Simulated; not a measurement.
## Convergence of WO$_{2}$ with the k-point mesh

These are results of DFT PBE, scalar-relativistic, plane waves, PAW, not measurements.

```
W O
1.0
     4.86000    0.00000    0.00000
     0.00000    4.86000    0.00000
     0.00000    0.00000    2.77000
W O
2 4
Direct
  0.00000 0.00000 0.00000
  0.50000 0.50000 0.50000
  0.30000 0.30000 0.00000
  0.20000 0.80000 0.50000
  0.70000 0.70000 0.00000
  0.80000 0.20000 0.50000
```

- plane-wave cutoff: 420 eV
- occupation rule: Gaussian smearing, 0.1 eV
- spin treatment: unpolarised

The atoms stay fixed while the k-point mesh is varied. ΔE is the energy extrapolated to zero smearing, less that of the reference run (12×12×22). The cell isn't necessarily relaxed at this level. The meshes are Γ-centred. Spin–orbit coupling is left out. Pressure is positive in compression.

Times are rough; the reference took 57 s on 1 thread of AMD EPYC 7R43 64-Core Processor (Zen 3) (shared host), peak memory 0.76 GiB.

Problem. Tried: 1×1×1, 2×2×2, 2×2×4, 4×4×6, 6×6×8, 6×6×10, 8×8×12, 8×8×14, 10×10×16, 12×12×20, 12×12×22. From which k-point mesh on does the energy per atom stay within 100, 10 and 1 meV of the reference?

Solution. 2×2×4 for 100 meV, 4×4×6 for 10 meV, 8×8×12 for 1 meV. The reference itself isn't shown to be converged. At 4×4×6, where the energy is within 10 meV, force components still miss by up to 0.089 eV/Å, where the largest force is 3.641 eV/Å.

```
    mesh  ΔE (meV/atom) P (GPa) largest change of a force component (eV/Å) irreducible points wall time (s)
   1×1×1            461    25.38                                       3.388                   1              1
   2×2×2           -167    15.86                                       0.444                   6            1.6
   2×2×4           39.3    21.74                                       0.218                   9            1.8
   4×4×6          -6.87    20.60                                       0.089                  24            3.9
   6×6×8           5.31    20.75                                       0.035                  50            8.1
  6×6×10          -1.81    20.57                                       0.045                  60            8.1
  8×8×12           0.89    20.66                                       0.015                 105             18
  8×8×14          -0.19    20.59                                       0.008                 120             19
10×10×16           0.08    20.63                                       0.004                 189             25
12×12×20          -0.08    20.62                                       0.002                 308             36
12×12×22           0.00    20.59                                       0.000                 336             57
```